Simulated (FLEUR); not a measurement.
# Ag2O (P-3m1) in FLEUR: single point with PBE

Aim: the single point of Ag2O with PBE.

Everything below comes from runs of FLEUR MaX-R8.1 (later development tree). Logs are shortened: lines on timing, memory, paths and dates and some standing lists are left out, and cuts for length are marked.

**1. The structure**

It takes space group P-3m1 (No. 164, trigonal). The conventional cell has a = 3.215 Å, b = 3.215 Å, c = 4.989 Å, α = 90.00°, β = 90.00°, γ = 120.00°. Ag (site symmetry 3m) has 3 O at 2.35 Å as nearest neighbours. O (site symmetry -3m) is surrounded by 6 Ag at 2.35 Å.

The cell comes from a database or a generator and needn't be the stable form of this composition.

**2. Single point, PBE**

Contents of inp.xml:

```xml
<?xml version="1.0" encoding="UTF-8" standalone="no"?>
<fleurInput fleurInputVersion="0.39">
   <comment>
      Ag2O                                                                                                
   </comment>
   <calculationSetup>
      <cutoffs Kmax="4.59" Gmax="14.2" GmaxXC="14.2" numbands="0"/>
      <scfLoop itmax="60" minDistance="0.00001" maxIterBroyd="15" imix="Anderson" alpha="0.05" precondParam="0.0" spinf="2.0" sdNocoIR="T"/>
      <coreElectrons ctail="T" frcor="F" kcrel="0" coretail_lmax="0"/>
      <xcFunctional name="pbe" relativisticCorrections="F"/>
      <magnetism jspins="1"/>
      <soc l_soc="F" theta="0.0" phi="0.0" spav="F"/>
      <expertModes spex="0" secvar="F"/>
      <geometryOptimization l_f="T" forcealpha="1.0" forcemix="BFGS" epsdisp="0.0005" epsforce="0.0002"/>
      <ldaU l_linMix="F" mixParam="0.05" spinf="1.0"/>
   </calculationSetup>
   <cell>
      <bzIntegration valenceElectrons="44.0" mode="hist" fermiSmearingEnergy="0.00183747">
         <kPointListSelection listName="default-1"/>
         <!-- k-points included here -->
         <xi:include xmlns:xi="http://www.w3.org/2001/XInclude" href="kpts.xml"> </xi:include>
      </bzIntegration>
      <!-- symmetry operations included here -->
      <xi:include xmlns:xi="http://www.w3.org/2001/XInclude" href="sym.xml"> </xi:include>
      <bulkLattice scale="1.0">
         <bravaisMatrix>
            <row-1>    6.0763539045251083     0.0000000000000000     0.0000000000000000</row-1>
            <row-2>   -3.0381769521680679     5.2622768437253544     0.0000000000000000</row-2>
            <row-3>    0.0000000000000000     0.0000000000000000     9.4269875896949547</row-3>
         </bravaisMatrix>
      </bulkLattice>
   </cell>
   <atomSpecies>
      <species name="Silver (Ag)" element="Ag" atomicNumber="47">
         <mtSphere radius="2.41" gridPoints="823" logIncrement="0.016"/>
         <atomicCutoffs lmax="10" lnonsphr="8"/>
         <electronConfig flipSpins="F">
            <coreConfig>(1s1/2) (2s1/2) (2p1/2) (2p3/2) (3s1/2) (3p1/2) (3p3/2) (3d3/2) (3d5/2)</coreConfig>
            <valenceConfig>(4s1/2) (4p1/2) (4p3/2) (5s1/2) (4d3/2) (4d5/2)</valenceConfig>
            <stateOccupation state="(5s1/2)" spinUp="0.500000" spinDown="0.500000"/>
         </electronConfig>
         <energyParameters s="5" p="5" d="4" f="4"/>
         <lo type="SCLO" l="0" n="4" eDeriv="0"/>
         <lo type="SCLO" l="1" n="4" eDeriv="0"/>
         <lo type="SCLO" l="1" n="4" eDeriv="1"/>
         <lo type="SCLO" l="2" n="4" eDeriv="2"/>
         <lo type="SCLO" l="3" n="4" eDeriv="2"/>
      </species>
      <species name="Oxygen (O)" element="O" atomicNumber="8">
         <mtSphere radius="1.57" gridPoints="537" logIncrement="0.02"/>
         <atomicCutoffs lmax="8" lnonsphr="6"/>
         <electronConfig flipSpins="F">
            <coreConfig>(1s1/2)</coreConfig>
            <valenceConfig>(2s1/2) (2p1/2) (2p3/2)</valenceConfig>
            <stateOccupation state="(2p1/2)" spinUp="0.666667" spinDown="0.666667"/>
            <stateOccupation state="(2p3/2)" spinUp="1.333333" spinDown="1.333333"/>
         </electronConfig>
         <energyParameters s="2" p="2" d="3" f="4"/>
         <lo type="SCLO" l="0" n="2" eDeriv="2"/>
         <lo type="SCLO" l="1" n="2" eDeriv="2"/>
         <lo type="SCLO" l="2" n="3" eDeriv="2"/>
      </species>
   </atomSpecies>
   <atomGroups>
      <atomGroup species="Silver (Ag)">
         <relPos label="                   1">1.000/3.000 -1.000/3.000 -.2873790000</relPos>
         <relPos label="                   2">-1.000/3.000 1.000/3.000 .2873790000</relPos>
         <force calculate="T" relaxXYZ="TTT"/>
      </atomGroup>
      <atomGroup species="Oxygen (O)">
         <relPos label="                   3">.0000000000 .0000000000 .0000000000</relPos>
         <force calculate="T" relaxXYZ="TTT"/>
      </atomGroup>
   </atomGroups>
   <output dos="F" band="F" slice="F">
      <checks vchk="F" cdinf="F"/>
      <bandDOS minEnergy="-.5*Htr" maxEnergy="0.5*Htr" sigma="0.015" storeEVData="T"/>
      <vacuumDOS vacdos="F" integ="F" star="F" nstars="0" locx1="0.0" locy1="0.0" locx2="0.0" locy2="0.0" nstm="0" tworkf="0.0"/>
      <unfoldingBand unfoldBand="F" supercellX="1" supercellY="1" supercellZ="1"/>
      <plotting iplot="0" polar="F">
         <plot TwoD="T" vec1="  1.0  0.0  0.0" vec2="  0.0  1.0  0.0" vec3="  0.0  0.0  1.0" zero="  0.0  0.0  0.0" file="plot"/>
      </plotting>
      <chargeDensitySlicing numkpt="0" minEigenval="0.0" maxEigenval="0.0" nnne="0" pallst="F"/>
      <specialOutput eonly="F"/>
      <moessbauerParams electricFieldGradient="T" isomerShift="T" coreHyperfine="T" valenceHyperfine="T"/>
      <magneticCircularDichroism mcd="F" energyLo="-10.0" energyUp="0.0"/>
   </output>
  <!-- We include the file relax.xml here to enable relaxations (see documentation) -->
  <xi:include xmlns:xi="http://www.w3.org/2001/XInclude" href="relax.xml"> <xi:fallback/> </xi:include>
</fleurInput>
```

Contents of crystal.txt:

```
Ag2O
&input cartesian=F /
3.2154680117  0.0000000000  0.0000000000
-1.6077340058  2.7846769832  0.0000000000
0.0000000000  0.0000000000  4.9885470000
1.8897261246
1.0 1.0 1.0

3
47 0.3333333333  0.6666666667  0.7126210000
47 0.6666666667  0.3333333333  0.2873790000
8 0.0000000000  0.0000000000  0.0000000000

&kpt div1=10 div2=10 div3=6 gamma=T /
```

Potentials or basis: all-electron, FLAPW.

On the command line:

```
$ inpgen -f crystal.txt -profile fastHighL
$ # inp.xml edited to the form shown
$ fleur_MPI
```

The log of the run:

```text
Welcome to FLEUR        (www.flapw.de)
      MaX-Release 8.1          (www.max-centre.eu)

 ========== k-point set info ==========
 Selected k-point list: default-1
 k-point list type: mesh
 10 x 10 x 6
 Number of k points: 72

 ------------Calculation Setup---------------------------
 Number of MPI-tasks      :            1
 Number of PE/node        :            1
 Number of OMP-threads    :            1
 Most efficient MPI parallelization for:
           1           2           3           4           6           8           9          12          18          24          36          72
 Additional eigenvalue parallelization possible
 Number of basis functions:          615
 Approximate size of matrices (H+S) per k-point:         0.006 GB
 --------------------------------------------------------
 Iteration:     1   Distance:      22.86154148 me/bohr^3
 Iteration:     2   Distance:      17.94983153 me/bohr^3
 Iteration:     3   Distance:       6.16477037 me/bohr^3
 Iteration:     4   Distance:       7.68101343 me/bohr^3
 Iteration:     5   Distance:       3.39609923 me/bohr^3
 Iteration:     6   Distance:       1.84585003 me/bohr^3
 Iteration:     7   Distance:       0.86750324 me/bohr^3
 Iteration:     8   Distance:       0.23098542 me/bohr^3
 Iteration:     9   Distance:       0.13001335 me/bohr^3
 Iteration:    10   Distance:       0.07142388 me/bohr^3
 Iteration:    11   Distance:       0.03770521 me/bohr^3
 Iteration:    12   Distance:       0.00449480 me/bohr^3
 Iteration:    13   Distance:       0.00447622 me/bohr^3
 Iteration:    14   Distance:       0.00062507 me/bohr^3
 Iteration:    15   Distance:       0.00021744 me/bohr^3
 Iteration:    16   Distance:       0.00017649 me/bohr^3
 Iteration:    17   Distance:       0.00008894 me/bohr^3
 Iteration:    18   Distance:       0.00003973 me/bohr^3
 Iteration:    19   Distance:       0.00001297 me/bohr^3
 Iteration:    20   Distance:       0.00000162 me/bohr^3
 Reset of history

 ********************************************************************
 Run finished successfully
 Stop message:
   Structural relaxation: new displacements generated
 ********************************************************************
```

It took 4.5 min on 1 thread of Arm Neoverse V1, shared host; peak memory 0.09 GiB.

What came out:

| Item | Value |
| --- | --- |
| Free energy | -291428.4324 eV |
| Largest force | 0.038 eV/Å |
| Band gap on the k mesh | none (metal or under the smearing width) |
| Valence electrons inside the program's atomic spheres | Ag 17.44; O 4.91 (radii Ag 2.41, O 1.57 bohr) |

Forces on the atoms (eV/Å):
```
Ag   0.000  0.000 -0.038
Ag   0.000  0.000  0.038
O    0.000  0.000  0.000
```

Core levels (eV from the Fermi level):
```
atom                                                                                                                             levels
1 Ag  1s1/2 -25311.7, 2s1/2 -3722.4, 2p1/2 -3458.8, 2p3/2 -3283.5, 3s1/2 -679.1, 3p1/2 -574.3, 3p3/2 -543.3, 3d3/2 -357.8, 3d5/2 -351.6
2 Ag  1s1/2 -25311.7, 2s1/2 -3722.4, 2p1/2 -3458.8, 2p3/2 -3283.5, 3s1/2 -679.1, 3p1/2 -574.3, 3p3/2 -543.3, 3d3/2 -357.8, 3d5/2 -351.6
 3 O                                                                                                                       1s1/2 -505.5
```
